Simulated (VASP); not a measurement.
Crystal: RbCl.

```xyz
2
Lattice="3.9360 0.0000 0.0000 0.0000 3.9360 0.0000 0.0000 0.0000 3.9360" Properties=species:S:1:pos:R:3 pbc="T T T"
Rb    0.0000    0.0000    0.0000
Cl    1.9680    1.9680    1.9680
```

Measurements of this composition are mostly on another form, of space group No. 225.

```yaml
Program: VASP 6.6.1
Task: relaxation of cell and atoms
Functional: PBE
Potentials_or_basis: VASP PAW PBE potentials, release 64 (Rb_sv, Cl)
Cutoff: 600 eV
k_mesh: 6 × 6 × 6
Occupations: gaussian, width 0.02 eV
Spin: no spin polarisation
```

At the start: pressure 1.0 GPa; volume 30.49 Å³/atom.

Task: Where does the relaxation end?

Result: Over 4 steps the energy falls by 4.7 meV/atom and the volume is 32.11 Å³/atom (+5.3 %); space group Pm-3m (No. 221, to 0.05 Å).

The path:
| step | energy change (eV) | largest force (eV/Å) | pressure (GPa) | volume (Å³) |
| --- | --- | --- | --- | --- |
| 1 | 0.0000 | 0.0000 | 0.97 | 60.98 |
| 2 | -0.0072 | 0.0000 | 0.44 | 62.62 |
| 3 | -0.0093 | 0.0000 | -0.05 | 64.39 |
| 4 | -0.0093 | 0.0000 | 0.00 | 64.21 |

Final structure:
```xyz
2
Lattice="4.0044 0.0000 0.0000 0.0000 4.0044 0.0000 0.0000 0.0000 4.0044" Properties=species:S:1:pos:R:3 pbc="T T T"
Rb    0.0000    0.0000    0.0000
Cl    2.0022    2.0022    2.0022
```

The PBE cell relaxation behind this (2 atoms in its input) took 31 s on one MPI rank of Intel Xeon Platinum 8488C (Sapphire Rapids). Launch command: `mpirun -np 1 vasp_std > vasp.out`. The host was shared with other jobs, which can slow a run.
